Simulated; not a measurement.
Runs of the program on LaN. Symmetry: P4/nmm, No. 129, tetragonal system. Conventional cell: a = 4.458 Å, b = 4.458 Å, c = 3.756 Å, α = 90.00°, β = 90.00°, γ = 90.00°. Around La (site symmetry 4mm) lie 4 N at 2.44 Å. N (site symmetry -4m2) has 4 La at 2.44 Å as nearest neighbours. The cell comes from a database or a generator and needn't be the stable form of this composition.

```csv
level,U,gap on the mesh (eV),pressure (GPa),largest force (eV/Å)
PBEsol+U,La f U = 8 eV,1.25,0.2,-
PBEsol+U,La f U = 2 eV,1.49,-3.0,0.13
PBEsol,-,1.63,(a),0.14
PBEsol+U,La f U = 6 eV,1.31,-0.8,0.05
PBEsol+U,La f U = 4 eV,1.39,(b),0.09
```

Alike in all rows: task density of states; potentials or basis all-electron LAPW, scalar-relativistic; no spin polarisation; cell as given; k mesh 6 × 6 × 7; cutoff (eV) 232; smearing fermi-dirac 0.05 eV; basis error allowed 0.002 eV/atom.

Q: Estimate the missing entries.

A: (a) -4.1; (b) -1.8.

Caveats: spin-orbit coupling is left out, which moves the levels of the heavy elements; an odd mesh through Γ misses points on the zone boundary, where band edges often lie; the density of states is complete only up to the lowest level of the last band computed; U is the effective U less J, on atomic orbitals that reach past the spheres (some runs).

A k mesh can miss the band edges, and the runs leave out spin-orbit coupling on La.

Timing: 5 timed runs behind this (inputs of 4 atoms) needed 11 to 15 s of wall time each (median 14 s), on 4 threads of Intel Xeon Platinum 8259CL (Skylake/Cascade Lake). Launch command: `dft run input.yaml --threads 4 --pin off --max-ram 12288MiB --backend cpu --events-out ev --progress --plain --runs-dir out`. The hosts were shared, so the times are rough. The program was a development build.
